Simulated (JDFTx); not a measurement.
The system is CdO (Monteponite).

```
Cd O
1.0
     0.00000    2.34950    2.34950
     2.34950    0.00000    2.34950
     2.34950    2.34950    0.00000
Cd O
1 1
Direct
  0.00000 0.00000 0.00000
  0.50000 0.50000 0.50000
```

| Property | Result |
| --- | --- |
| Program | JDFTx 1.7.0 (patched build) |
| Task | single point |
| Functional | PBE |
| Potentials or basis | PseudoDojo-SR-PBE-0.5-standard |
| Cutoff | 1388 eV |
| Density cutoff | 5551 eV |
| k mesh | 10 × 10 × 10 |
| Occupations | fermi-dirac, width 0.05 eV |
| Spin | no spin polarisation |

On this cell: band gap on the k mesh none (metal or under the smearing width).

The same run follows on a disturbed copy (atoms moved at random, drawn with an rms of 0.05 Å):

```
CELL_PARAMETERS angstrom
0.00000 2.34950 2.34950
2.34950 0.00000 2.34950
2.34950 2.34950 0.00000
ATOMIC_POSITIONS crystal
Cd 0.00446 0.99046 0.99858
O 0.49245 0.49773 0.50237
```

What changes?

The energy (extrapolated to zero smearing) moves by +1.1 meV/atom; band gap on the k mesh none (metal or under the smearing width).

Caveats: this crystal is a semiconductor, whose small gap the functional closes, so the metal is an error of the method (some runs).

Of two timed runs behind this (PBE single point; inputs of 2 atoms), the shorter took 3.2 min of wall time and the longer 32 min, on one thread of Arm Neoverse V1. Launch command: `jdftx -c 1 -i CdO.in -o CdO.out`. The hosts were shared, so the times are rough.
